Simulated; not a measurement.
Compressing RbAu

Theory: DFT r2SCAN, scalar-relativistic, plane waves, PAW. (500 eV cutoff, 10×10×10 k-mesh, Gaussian smearing of 0.02 eV, no spin polarisation)

Reference structure (relaxed):

```yaml
crystal:
  lattice:
    - [4.09800, 0.00000, 0.00000]
    - [0.00000, 4.09800, 0.00000]
    - [0.00000, 0.00000, 4.09800]
  atoms:
    - { symbol: Rb, position: [0.50000, 0.50000, 0.50000] }
    - { symbol: Au, position: [0.00000, 0.00000, 0.00000] }
```

Cell and atoms are relaxed at each pressure within the symmetry of the start, at zero temperature, so transitions that lower the symmetry aren't seen. The k-mesh given is that at zero pressure and may differ at others. a, b and c are the lengths of the cell vectors above. Gaps are generalised Kohn–Sham gaps over the whole zone.

Spin-orbit coupling is left out, which matters for the bands and energies of heavy elements.

| P (GPa) | V (Å³/atom) | V/V0 | a (Å) | b (Å) | c (Å) |
| --- | --- | --- | --- | --- | --- |
| -1 | 36.85 | 1.071 | 4.193 | 4.193 | 4.193 |
| 0 | 34.41 | 1.000 | 4.098 | 4.098 | 4.098 |
| 1 | 32.51 | 0.945 | 4.021 | 4.021 | 4.021 |
| 4 | 29.14 | 0.847 | 3.877 | 3.877 | 3.877 |
| 12 | 24.76 | 0.719 | 3.672 | 3.672 | 3.672 |
| 25 | 21.43 | 0.623 | 3.499 | 3.499 | 3.499 |
| 50 | 18.30 | 0.532 | 3.320 | 3.320 | 3.320 |
| 90 | 15.78 | 0.459 | 3.160 | 3.160 | 3.160 |

Task: What bulk modulus and pressure derivative fit these points?

Result: A third-order Birch–Murnaghan fit gives B0 = 16 GPa and B0' = 5.0.

Task: What does pressure do to the gap?

Result: The gaps are 0.70 eV at -1 GPa, 0.53 eV at 0 GPa, 0.38 eV at 1 GPa, 0.07 eV at 4 GPa, metal at 12 GPa, metal at 25 GPa, metal at 50 GPa, metal at 90 GPa. It closes between 4 and 12 GPa.

Timing: 11 of the runs behind this (inputs of 2 atoms) took 12 to 54 s of wall time each (median 35 s), on one thread of Arm Neoverse V1. Among them: r2SCAN cell relaxation, 19 s. Launch command: `dft run input.yaml --threads 1 --pin off --max-ram 2560MiB --backend cpu --events-out ev --progress --plain --runs-dir out`. The hosts were shared with other jobs. The program was a development build.
